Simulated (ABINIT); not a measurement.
Input of an ABINIT 10.8.3 (patched build) run:

The input run.abi:

```
ndtset 3

pp_dirpath "./"
pseudos "P.upf, Al.upf"

acell 3*1.0
rprim
     0.0000000000     5.1504485527     5.1504485527
     5.1504485527     0.0000000000     5.1504485527
     5.1504485527     5.1504485527     0.0000000000
ntypat 2
znucl 15 13
natom 2
typat 1 2
xred
            3/4            3/4            3/4
            0.0            0.0            0.0

ecut 16.0

ngkpt 4 4 4
nshiftk 4
shiftk
     0.5000000000     0.5000000000     0.5000000000
     0.5000000000     0.0000000000     0.0000000000
     0.0000000000     0.5000000000     0.0000000000
     0.0000000000     0.0000000000     0.5000000000

ixc 11

nband 4
occopt 1

nstep 80
diemac 6.0

prteig 0
prtebands 0
prtwf 0
prtden 0
prtpot 0

kptopt1 1
tolvrs1 1.0e-15
prtwf1 1

iscf2 -3
rfelfd2 2
rfdir2 1 1 1
getwfk2 1
kptopt2 2
nqpt2 1
qpt2 0.0 0.0 0.0
tolwfr2 1.0e-18
prtwf2 1

rfelfd3 3
rfdir3 1 1 1
getwfk3 1
getddk3 2
kptopt3 2
nqpt3 1
qpt3 0.0 0.0 0.0
tolvrs3 1.0e-8
```

File mrgddb.in:

```
merged_DDB
AlP
2
runo_DS1_DDB
runo_DS3_DDB
```

File anaddb.abi:

```
ddb_filepath "merged_DDB"
output_file "anaddb.abo"
outdata_prefix "ana"
asr 2
chneut 1
dipdip 1
dieflag 2
enunit 0
```

Potentials or basis: PseudoDojo NC SR PBE v0.4.1 standard.

Run with:

```sh
$ mpirun --bind-to none -np 4 abinit run.abi > log 2>&1
$ mrgddb < mrgddb.in > mrgddb.log 2>&1
$ anaddb anaddb.abi > anaddb.log 2>&1
```

**Question.** Predict the electronic dielectric tensor (diagonal).

**Answer.** 8.26.

**Question.** Predict the Born charges (mean of the diagonal).

**Answer.** P -2.22; Al +2.22 e.

**Question.** Estimate the pressure.

**Answer.** 2.5 GPa.

Born effective charge tensors (e):
atom 1, P
```
-2.22  0.00  0.00
 0.00 -2.22  0.00
 0.00  0.00 -2.22
```
atom 2, Al
```
2.22 0.00 0.00
0.00 2.22 0.00
0.00 0.00 2.22
```

**Measured values to compare with.**

From a printed reference work, textbook, for a bulk crystal of AlP: high-frequency dielectric constant 7.56.

A measured high-frequency dielectric constant of AlP is 7.56 (a printed reference work, textbook); the calculated 8.26 misses it by +9.3 %.

Timing: a run of the ABINIT calculation behind this (2 atoms in its input) needed 18 s on 4 MPI ranks of Arm Neoverse V1. The host was shared with other jobs.
